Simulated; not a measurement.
**LiNbO₃: consecutive steps of a trajectory**

Computed with an electronic-structure code, DFT PBEsol, scalar-relativistic, plane waves, PAW. Settings: plane waves to 420 eV, k-mesh 2×2×2 (shifted by 0.5, 0.5, 0.5 steps), Fermi–Dirac smearing 0.095 eV. The mesh is coarse. No spin polarisation.

20 atoms, starting at 1.03 times the perfect crystal's volume (space group R3c); Langevin thermostat at 1100 K (friction 0.02 fs⁻¹), fixed cell; 300 steps of 1.5 fs. The run is short and not equilibrated.

Positions in Å, velocities in 0.01 Å/fs, forces in eV/Å; dE is the potential energy from the first frame shown.

```xyz
20
Lattice="5.1854 0.0000 0.0000 0.0000 2.9938 -4.6541 0.0000 5.9876 4.6541" Properties=species:S:1:pos:R:3:v100:R:3:forces:R:3 pbc="T T T" time_fs=150.00 dE_eV=0.0000 T_K=1028
Li   -0.1140    2.9815   -1.6248   -1.5638    0.2845    0.9732   -0.2183   -0.1158    0.0417
Li    2.1078    7.5727   -1.1150   -1.9284   -0.0044    0.0818   -0.6187   -0.5764   -0.2871
Li   -0.1616    5.9673    0.4221   -1.2803    0.7782   -0.0247   -0.4014   -0.2101    0.1894
Li    2.0548    4.5353   -3.8966   -1.6110    0.0297   -0.3329   -0.0976   -0.0901    0.3071
Nb   -0.4904    6.0675    4.6460    0.1505    0.2923   -0.3211    1.0697   -1.2989   -0.0415
Nb    2.2002    4.5445   -0.2676   -0.3545   -0.0886    0.2728   -1.7942    2.2844    0.9694
Nb   -0.5187    3.1249    2.1027   -0.1231    0.6033    0.0888    0.5561    0.3631    1.5398
Nb    2.3920    7.3888    2.1697    0.5594   -0.3425   -0.2641   -1.1470   -0.3972   -0.4189
O     3.9480    1.5762    1.1483    0.6161   -0.4473    0.4237    0.5780   -1.6564   -0.8204
O     1.6193    6.0103    1.1338    0.7234    1.5430   -0.1751    0.7780    0.9619    1.1599
O     1.1180    3.0886    1.2824   -0.4975   -0.0012   -1.9069    0.7422    0.6640   -0.8720
O     4.0657    7.6515    1.3330   -0.9567   -0.4252   -1.0209   -1.3057    0.1792    0.6826
O     3.8459    4.3554    1.0066   -0.8806   -0.2248   -0.0946   -0.1213    0.3495    0.6670
O     1.2413    2.6904   -3.1620    0.0354    0.1840    0.5225   -0.2097    0.6701   -1.1378
O     2.9982    5.8873   -1.3014    0.3859   -0.4963   -1.0474   -0.1007    0.0450    0.4201
O     0.7096    1.0709   -1.0041   -0.2750    0.4278    0.4965    1.0350    0.4416    0.2387
O     0.0272    4.2417    3.7664   -1.2403    0.6474    1.0774    0.5393    1.7587   -0.8997
O     2.8722    3.2441   -1.1981   -0.8385   -0.5360    1.1011    1.2885   -4.5563   -1.7748
O     0.4508    4.6563   -1.0302    0.1347    0.8187   -0.0738    0.5173    0.0546   -0.1939
O     3.2940    6.0075    3.4471   -0.1518    0.2967    0.4779   -1.0892    1.1289    0.2304
20
Lattice="5.1854 0.0000 0.0000 0.0000 2.9938 -4.6541 0.0000 5.9876 4.6541" Properties=species:S:1:pos:R:3:v100:R:3:forces:R:3 pbc="T T T" time_fs=151.50 dE_eV=-0.0743 T_K=970
Li   -0.1347    2.9892   -1.6107   -1.1991    0.7384    0.9016   -0.1491   -0.0933    0.0029
Li    2.0804    7.5727   -1.1145   -1.7076    0.0023   -0.0178   -0.4833   -0.5505   -0.2493
Li   -0.1805    5.9795    0.4235   -1.2317    0.8429    0.2158   -0.3263   -0.2481    0.2254
Li    2.0324    4.5333   -3.9001   -1.3648   -0.3040   -0.1382    0.0276   -0.1294    0.3036
Nb   -0.4880    6.0714    4.6415    0.1690    0.2280   -0.2827    1.0380   -1.2202    0.2181
Nb    2.1948    4.5425   -0.2638   -0.3648   -0.1817    0.2268   -1.7757    2.3413    0.8234
Nb   -0.5197    3.1348    2.1044   -0.0081    0.7036    0.1365    0.4572    0.0708    1.4759
Nb    2.4000    7.3843    2.1662    0.5063   -0.2496   -0.2068   -1.3218   -0.0060   -0.1968
O     3.9572    1.5680    1.1534    0.6099   -0.6367    0.2563    0.5423   -1.4461   -0.7079
O     1.6301    6.0330    1.1321    0.7069    1.4694   -0.0713    0.5188    0.5141    0.8751
O     1.1082    3.0903    1.2534   -0.8164    0.2346   -1.9516    0.6927    0.7801   -0.6848
O     4.0509    7.6449    1.3184   -0.9964   -0.4528   -0.9252   -1.0428    0.2089    0.7332
O     3.8331    4.3528    1.0066   -0.8200   -0.1196    0.1026   -0.0386    0.4228    0.6901
O     1.2432    2.6935   -3.1567    0.2041    0.2279    0.1896   -0.2486    0.6570   -1.1287
O     3.0032    5.8799   -1.3161    0.2632   -0.4928   -0.9030   -0.2354    0.0191    0.5374
O     0.7077    1.0774   -0.9994    0.0299    0.4388    0.1344    1.0541    0.4297    0.1701
O     0.0087    4.2525    3.7817   -1.2167    0.7802    0.9405    0.7325    1.6045   -1.1823
O     2.8614    3.2347   -1.1821   -0.6043   -0.7093    1.0346    1.3536   -4.4940   -1.7889
O     0.4511    4.6699   -1.0298   -0.0876    0.9896    0.1173    0.4458    0.0818   -0.2178
O     3.2913    6.0136    3.4537   -0.2111    0.5096    0.3969   -1.2408    1.0574    0.1016
20
Lattice="5.1854 0.0000 0.0000 0.0000 2.9938 -4.6541 0.0000 5.9876 4.6541" Properties=species:S:1:pos:R:3:v100:R:3:forces:R:3 pbc="T T T" time_fs=153.00 dE_eV=-0.1627 T_K=987
Li   -0.1555    2.9981   -1.5998   -1.5635    0.4494    0.5527   -0.0847   -0.0736   -0.0223
Li    2.0542    7.5723   -1.1144   -1.7751   -0.0504    0.0426   -0.3578   -0.5085   -0.2111
Li   -0.2011    5.9925    0.4302   -1.5014    0.8903    0.6882   -0.2492   -0.2650    0.2341
Li    2.0121    4.5286   -3.9014   -1.3301   -0.3207   -0.0406    0.1282   -0.1565    0.2849
Nb   -0.4853    6.0750    4.6366    0.1885    0.2517   -0.3690    1.0174   -1.0888    0.3730
Nb    2.1892    4.5401   -0.2603   -0.3832   -0.1329    0.2393   -1.6887    2.2767    0.6570
Nb   -0.5199    3.1448    2.1067   -0.0160    0.6293    0.1762    0.3535   -0.2048    1.3971
Nb    2.4065    7.3806    2.1629    0.3510   -0.2493   -0.2257   -1.4848    0.3661    0.1462
O     3.9675    1.5595    1.1543    0.7662   -0.4891   -0.1158    0.5218   -1.2100   -0.5501
O     1.6394    6.0546    1.1332    0.5241    1.3752    0.2089    0.2385   -0.0207    0.5071
O     1.0978    3.0942    1.2240   -0.5650    0.2906   -1.9670    0.6397    0.8666   -0.4858
O     4.0341    7.6386    1.3066   -1.2343   -0.3909   -0.6567   -0.6661    0.2846    0.6768
O     3.8220    4.3533    1.0100   -0.6613    0.1855    0.3444    0.0181    0.4729    0.6928
O     1.2466    2.6939   -3.1557    0.2510   -0.1685   -0.0540   -0.3567    0.7276   -1.1399
O     3.0050    5.8734   -1.3284   -0.0210   -0.3759   -0.7346   -0.3173   -0.0140    0.6144
O     0.7109    1.0858   -0.9957    0.3930    0.6833    0.3520    0.9585    0.3592    0.1689
O    -0.0084    4.2653    3.7931   -1.0566    0.9124    0.5696    0.8967    1.4066   -1.4206
O     2.8530    3.2204   -1.1663   -0.5164   -1.1881    1.0723    1.3391   -4.2512   -1.7061
O     0.4513    4.6868   -1.0262    0.1077    1.2703    0.3588    0.3678    0.0795   -0.2758
O     3.2854    6.0224    3.4593   -0.5793    0.6639    0.3487   -1.2740    0.9533    0.0594
20
Lattice="5.1854 0.0000 0.0000 0.0000 2.9938 -4.6541 0.0000 5.9876 4.6541" Properties=species:S:1:pos:R:3:v100:R:3:forces:R:3 pbc="T T T" time_fs=154.50 dE_eV=-0.2715 T_K=991
Li   -0.1777    3.0046   -1.5938   -1.3831    0.4286    0.2429   -0.0219   -0.0413   -0.0301
Li    2.0250    7.5712   -1.1169   -2.1014   -0.0846   -0.3746   -0.2293   -0.4560   -0.1735
Li   -0.2213    6.0038    0.4422   -1.1937    0.6224    0.9042   -0.1787   -0.2482    0.2042
Li    1.9911    4.5235   -3.9003   -1.4636   -0.3696    0.1871    0.2252   -0.1824    0.2507
Nb   -0.4818    6.0788    4.6316    0.2699    0.2584   -0.2950    0.9767   -0.9349    0.4699
Nb    2.1833    4.5388   -0.2562   -0.3983   -0.0438    0.3038   -1.4617    1.9951    0.3956
Nb   -0.5195    3.1539    2.1093    0.0589    0.5875    0.1603    0.2254   -0.4274    1.2963
Nb    2.4109    7.3765    2.1599    0.2422   -0.2816   -0.1733   -1.6328    0.8035    0.5809
O     3.9780    1.5512    1.1529    0.6312   -0.6087   -0.0673    0.5091   -0.9679   -0.3635
O     1.6483    6.0733    1.1350    0.6542    1.0953    0.0139   -0.0769   -0.5875    0.1071
O     1.0871    3.0985    1.1956   -0.8665    0.2821   -1.8047    0.5738    0.9431   -0.2776
O     4.0162    7.6320    1.2965   -1.1234   -0.4837   -0.6897   -0.2393    0.3795    0.5503
O     3.8113    4.3575    1.0162   -0.7582    0.3761    0.4784    0.0855    0.4812    0.7024
O     1.2479    2.6958   -3.1566   -0.0794    0.4228   -0.0748   -0.4586    0.7734   -1.1441
O     3.0033    5.8678   -1.3389   -0.2037   -0.3672   -0.6608   -0.3350   -0.0485    0.6549
O     0.7181    1.0955   -0.9911    0.5560    0.6035    0.2676    0.7852    0.2569    0.1837
O    -0.0214    4.2796    3.7995   -0.6718    0.9854    0.2789    1.0110    1.1662   -1.5975
O     2.8472    3.1994   -1.1497   -0.2669   -1.5946    1.1507    1.2255   -3.7912   -1.5054
O     0.4547    4.7059   -1.0207    0.3302    1.2725    0.3736    0.2267    0.0536   -0.3645
O     3.2749    6.0330    3.4667   -0.8228    0.7385    0.6435   -1.2100    0.8329    0.0603
20
Lattice="5.1854 0.0000 0.0000 0.0000 2.9938 -4.6541 0.0000 5.9876 4.6541" Properties=species:S:1:pos:R:3:v100:R:3:forces:R:3 pbc="T T T" time_fs=156.00 dE_eV=-0.3781 T_K=1041
Li   -0.1975    3.0097   -1.5936   -1.2562    0.2500   -0.2132    0.0306   -0.0131   -0.0335
Li    1.9923    7.5710   -1.1233   -2.2541    0.0691   -0.4799   -0.0957   -0.4001   -0.1293
Li   -0.2424    6.0115    0.4561   -1.6032    0.4044    0.9415   -0.1101   -0.1992    0.1469
Li    1.9681    4.5170   -3.8950   -1.5894   -0.5039    0.5141    0.3187   -0.2106    0.2069
Nb   -0.4786    6.0828    4.6271    0.1582    0.2642   -0.3067    0.9703   -0.7658    0.5496
Nb    2.1776    4.5381   -0.2512   -0.3533   -0.0572    0.3649   -1.1520    1.5126    0.0361
Nb   -0.5180    3.1620    2.1122    0.1452    0.4825    0.2304    0.0382   -0.6137    1.2126
Nb    2.4140    7.3717    2.1584    0.1749   -0.3563   -0.0246   -1.7973    1.3603    1.0523
O     3.9902    1.5394    1.1499    0.9899   -0.9423   -0.3275    0.4778   -0.6554   -0.1217
O     1.6577    6.0900    1.1371    0.5709    1.1128    0.2427   -0.4289   -1.1804   -0.3160
O     1.0747    3.1034    1.1701   -0.7910    0.3696   -1.5796    0.5393    1.0052   -0.0874
O     3.9970    7.6245    1.2864   -1.4175   -0.5059   -0.6661    0.1939    0.4680    0.3908
O     3.8022    4.3640    1.0226   -0.4538    0.4865    0.3783    0.1533    0.4374    0.7423
O     1.2449    2.7027   -3.1586   -0.3312    0.5020   -0.1897   -0.4882    0.7123   -1.1095
O     2.9976    5.8614   -1.3450   -0.5568   -0.4864   -0.1533   -0.2761   -0.0492    0.6288
O     0.7263    1.1049   -0.9870    0.5218    0.6414    0.2752    0.5860    0.1538    0.1980
O    -0.0294    4.2963    3.8028   -0.3930    1.2277    0.1554    1.0734    0.8393   -1.7633
O     2.8464    3.1734   -1.1336    0.1628   -1.8439    1.0197    1.0082   -3.1398   -1.2030
O     0.4581    4.7256   -1.0154    0.1267    1.3482    0.3309    0.0879    0.0260   -0.4467
O     3.2625    6.0429    3.4751   -0.8227    0.5827    0.4696   -1.1295    0.7125    0.0461
20
Lattice="5.1854 0.0000 0.0000 0.0000 2.9938 -4.6541 0.0000 5.9876 4.6541" Properties=species:S:1:pos:R:3:v100:R:3:forces:R:3 pbc="T T T" time_fs=157.50 dE_eV=-0.4546 T_K=1051
Li   -0.2187    3.0128   -1.5963   -1.5618    0.1649   -0.1470    0.0767    0.0064   -0.0367
Li    1.9571    7.5732   -1.1298   -2.4127    0.2198   -0.3838    0.0455   -0.3457   -0.0844
Li   -0.2672    6.0205    0.4716   -1.6949    0.8020    1.1227   -0.0335   -0.1502    0.0799
Li    1.9426    4.5088   -3.8896   -1.8010   -0.5910    0.2084    0.4091   -0.2329    0.1579
Nb   -0.4752    6.0867    4.6229    0.2988    0.2696   -0.2501    0.9492   -0.6069    0.5931
Nb    2.1723    4.5376   -0.2463   -0.3478   -0.0125    0.2823   -0.8074    0.8706   -0.3805
Nb   -0.5161    3.1684    2.1156    0.1072    0.3831    0.2171   -0.1462   -0.7419    1.1059
Nb    2.4163    7.3656    2.1584    0.1209   -0.4601    0.0323   -1.9383    1.9751    1.5646
O     4.0044    1.5252    1.1441    0.8987   -0.9390   -0.4291    0.4158   -0.2743    0.1822
O     1.6653    6.1042    1.1410    0.4358    0.7488    0.2553   -0.8048   -1.8158   -0.7877
O     1.0633    3.1094    1.1484   -0.7240    0.4430   -1.3110    0.4905    1.0523    0.0956
O     3.9767    7.6180    1.2766   -1.2714   -0.3561   -0.6474    0.6373    0.5464    0.1997
O     3.7939    4.3726    1.0285   -0.6572    0.6562    0.4115    0.2249    0.3311    0.8091
O     1.2407    2.7102   -3.1629   -0.2280    0.4871   -0.3774   -0.5163    0.6288   -1.0703
O     2.9912    5.8552   -1.3465   -0.2913   -0.3381   -0.0521   -0.1910   -0.0429    0.5622
O     0.7329    1.1159   -0.9826    0.3524    0.8214    0.3153    0.3985    0.0588    0.1990
O    -0.0341    4.3150    3.8040   -0.2375    1.2570   -0.0047    1.1037    0.4469   -1.9352
O     2.8500    3.1416   -1.1209    0.2927   -2.3526    0.6835    0.7004   -2.2949   -0.7988
O     0.4595    4.7444   -1.0105    0.0464    1.1640    0.3176    0.0013    0.0058   -0.5141
O     3.2492    6.0516    3.4818   -0.9508    0.5723    0.4356   -1.0156    0.5834    0.0587
20
Lattice="5.1854 0.0000 0.0000 0.0000 2.9938 -4.6541 0.0000 5.9876 4.6541" Properties=species:S:1:pos:R:3:v100:R:3:forces:R:3 pbc="T T T" time_fs=159.00 dE_eV=-0.4827 T_K=1119
Li   -0.2416    3.0148   -1.5987   -1.4935    0.1067   -0.1662    0.1170    0.0186   -0.0390
Li    1.9210    7.5738   -1.1370   -2.3962   -0.1315   -0.5675    0.2026   -0.2830   -0.0462
Li   -0.2931    6.0284    0.4886   -1.7571    0.2611    1.1368    0.0417   -0.1053    0.0083
Li    1.9165    4.4977   -3.8848   -1.6697   -0.8872    0.4181    0.4940   -0.2227    0.1093
Nb   -0.4702    6.0906    4.6200    0.3618    0.2399   -0.1373    0.8197   -0.4634    0.5821
Nb    2.1665    4.5379   -0.2429   -0.4324    0.0516    0.1639   -0.4433    0.2221   -0.7789
Nb   -0.5141    3.1737    2.1192    0.1527    0.3214    0.2658   -0.3494   -0.8097    0.9882
Nb    2.4177    7.3594    2.1591    0.0668   -0.3642    0.0692   -1.9911    2.5148    2.0129
O     4.0190    1.5127    1.1389    1.0488   -0.7138   -0.2437    0.3409    0.0739    0.4777
O     1.6697    6.1136    1.1447    0.1279    0.4818    0.2202   -1.1434   -2.3604   -1.2131
O     1.0496    3.1170    1.1271   -1.1124    0.5655   -1.5276    0.4966    1.0737    0.2437
O     3.9584    7.6128    1.2643   -1.1630   -0.3366   -0.9938    0.9711    0.5982    0.0736
O     3.7838    4.3822    1.0354   -0.6789    0.6162    0.5128    0.2806    0.2056    0.8488
O     1.2378    2.7192   -3.1670   -0.1621    0.7158   -0.1622   -0.5703    0.5286   -1.0427
O     2.9861    5.8509   -1.3492   -0.3928   -0.2376   -0.3098   -0.1571   -0.0907    0.5417
O     0.7381    1.1278   -0.9760    0.3325    0.7668    0.5561    0.2412   -0.0124    0.1588
O    -0.0371    4.3344    3.8046   -0.1529    1.3002    0.0716    1.1184    0.0513   -2.1045
O     2.8527    3.1050   -1.1116    0.0589   -2.4868    0.5838    0.3876   -1.3862   -0.3770
O     0.4582    4.7626   -1.0064   -0.2104    1.2588    0.2293   -0.0378   -0.0082   -0.5700
O     3.2327    6.0606    3.4880   -1.2355    0.6197    0.3925   -0.8185    0.4553    0.1264
```

Problem. What is the next frame? The thermostat's random kicks make it one of many possible.

Solution.
```xyz
20
Lattice="5.1854 0.0000 0.0000 0.0000 2.9938 -4.6541 0.0000 5.9876 4.6541" Properties=species:S:1:pos:R:3:v100:R:3:forces:R:3 pbc="T T T" time_fs=160.50 dE_eV=-0.4662 T_K=1013
Li   -0.2642    3.0179   -1.6000   -1.5189    0.3040   -0.0173    0.1517    0.0195   -0.0474
Li    1.8839    7.5693   -1.1480   -2.5224   -0.4581   -0.8932    0.3829   -0.2084   -0.0164
Li   -0.3144    6.0319    0.5065   -1.0697    0.2022    1.2347    0.1028   -0.0545   -0.0605
Li    1.8955    4.4853   -3.8808   -1.1246   -0.7523    0.1110    0.5574   -0.1837    0.0681
Nb   -0.4640    6.0936    4.6174    0.4684    0.1597   -0.2045    0.5839   -0.3392    0.5635
Nb    2.1602    4.5380   -0.2406   -0.4030   -0.0418    0.1395   -0.1120   -0.2945   -1.0884
Nb   -0.5115    3.1785    2.1224    0.1988    0.3177    0.1599   -0.5570   -0.8766    0.8971
Nb    2.4185    7.3537    2.1606    0.0447   -0.3830    0.1329   -1.9604    2.9301    2.2865
O     4.0357    1.5031    1.1340    1.1707   -0.5519   -0.4072    0.2473    0.3719    0.7488
O     1.6680    6.1193    1.1481   -0.3568    0.2504    0.2143   -1.3971   -2.7552   -1.5413
O     1.0356    3.1268    1.1061   -0.7458    0.7364   -1.2641    0.5381    1.0692    0.3618
O     3.9434    7.6081    1.2498   -0.8169   -0.2918   -0.9512    1.1372    0.6195    0.0368
O     3.7720    4.3903    1.0453   -0.8890    0.4667    0.8040    0.3116    0.1125    0.8229
O     1.2348    2.7303   -3.1684   -0.2330    0.7504   -0.0310   -0.6291    0.4117   -1.0263
O     2.9802    5.8473   -1.3552   -0.3879   -0.2542   -0.4937   -0.1380   -0.1728    0.5662
O     0.7408    1.1395   -0.9670    0.0249    0.7836    0.6495    0.1433   -0.0423    0.0647
O    -0.0388    4.3533    3.8046   -0.0781    1.2040   -0.0754    1.1135   -0.3396   -2.2746
O     2.8534    3.0680   -1.1047    0.0219   -2.4045    0.3477    0.1435   -0.5716   -0.0184
O     0.4571    4.7784   -1.0047    0.0587    0.8462   -0.0048   -0.0786   -0.0066   -0.6102
O     3.2131    6.0709    3.4911   -1.3676    0.7461    0.0273   -0.5411    0.3105    0.2672
```

Cost: 1 run of about 62 core-minutes (earlier runs that led there not counted), on Intel Xeon Processor @ 2.50GHz (Skylake/Cascade Lake) (shared hosts).